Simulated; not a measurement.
Wanted: the native input for a run.

```yaml
Task: band structure
Functional: PBE
Potentials_or_basis: built-in PAW
Cutoff: "420 eV (not typed: the program's choice for these potentials)"
k_mesh: 5 × 5 × 3
Occupations: fermi-dirac, width 0.05 eV
Spin: spin-orbit coupling, no magnetisation
Path: "[[\"G\", \"X\", \"M\", \"G\", \"Z\", \"R\", \"A\", \"Z\"], [\"X\", \"R\"], [\"M\", \"A\"]]"
Points_for_each_segment_of_the_path: 14
```

The system is ZrSnTe.

```
CELL_PARAMETERS angstrom
4.09708 0.00000 0.00000
0.00000 4.09708 0.00000
0.00000 0.00000 8.78584
ATOMIC_POSITIONS crystal
Te 0.00000 0.50000 0.38059
Te 0.50000 0.00000 0.61941
Sn 0.50000 0.50000 0.00000
Sn 0.00000 0.00000 0.00000
Zr 0.00000 0.50000 0.73643
Zr 0.50000 0.00000 0.26357
```

The cell comes from a database or a generator and needn't be the stable form of this composition.

These files were run (other wordings do the same):

input.yaml

```yaml
crystal:
  lattice:
    - [4.09707926, 0.0, 0.0]
    - [0.0, 4.09707926, 0.0]
    - [0.0, 0.0, 8.78583658]
  atoms:
    - { symbol: Te, position: [0.0, 0.5, 0.38058654] }
    - { symbol: Te, position: [0.5, 0.0, 0.61941346] }
    - { symbol: Sn, position: [0.5, 0.5, 0.0] }
    - { symbol: Sn, position: [0.0, 0.0, 0.0] }
    - { symbol: Zr, position: [0.0, 0.5, 0.73643463] }
    - { symbol: Zr, position: [0.5, 0.0, 0.26356537] }
hamiltonian:
  xc: pbe
  pseudopotentials: { kind: paw_fr }
magnetization:
  noncollinear: true
  spin_orbit: true
kpoints:
  mp_grid: { grid: [5, 5, 3] }
  band_path:
    path:
      - [[0.0, 0.0, 0.0], [0.0, 0.5, 0.0], [0.5, 0.5, 0.0], [0.0, 0.0, 0.0], [0.0, 0.0, 0.5], [0.0, 0.5, 0.5], [0.5, 0.5, 0.5], [0.0, 0.0, 0.5]]
      - [[0.0, 0.5, 0.0], [0.0, 0.5, 0.5]]
      - [[0.5, 0.5, 0.0], [0.5, 0.5, 0.5]]
    npoints: 14
scf:
  occupations: { method: fermi_dirac, width: 0.05 }
  n_extra_bands: 15
output:
  forces: true
  stress: true
  eigenvalues: true
  fatbands: false
```

Potentials or basis: built-in PAW.

Command:

```bash
$ dft run input.yaml --threads 2 --pin off --max-ram 5632MiB --backend cpu --events-out ev --progress --plain --runs-dir out
```

Results of the run:

| Property | Result |
| --- | --- |
| Pressure | 0.4 GPa |
| Largest force | 0.085 eV/Å |
| Band gap on the k mesh | none (metal or under the smearing width) |

Run time: 4.7 min on 2 threads of Arm Neoverse V1, on a shared host, peak memory 2 GiB.
